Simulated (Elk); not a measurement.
The system is MgS.

```
CELL_PARAMETERS angstrom
0.00000 2.83312 2.83312
2.83312 0.00000 2.83312
2.83312 2.83312 0.00000
ATOMIC_POSITIONS crystal
S 0.25000 0.25000 0.25000
Mg 0.00000 0.00000 0.00000
```

The cell comes from a database or a generator and needn't be the stable form of this composition.

Base run:

| Property | Result |
| --- | --- |
| Program | Elk 11.2.3 (patched build) |
| Functional | PBEsol |
| Potentials or basis | APW+lo |
| rgkmax | 8 |
| k mesh | 8 × 8 × 8 |
| Occupations | fermi-dirac, width 0.05 eV |
| Spin | no spin polarisation |

Its results: band gap on the k mesh 3.29 eV, direct.

**Question.** The run is repeated on the same cell with these changes: functional from PBEsol to TB-mBJ. What comes out?

**Answer.** Band gap on the k mesh 5.09 eV, direct.

Caveats: this is a model potential without an energy functional, so only levels have meaning (some runs).

Wall time of the runs with 2 atoms in the input: PBEsol band structure, 42 s; TB-mBJ band structure, 2.1 min. They ran on 2 threads of Arm Neoverse N1. Launch command: `OMP_NUM_THREADS=2 elk`. This isn't a like-for-like benchmark. The hosts were shared with other jobs, which can slow a run.
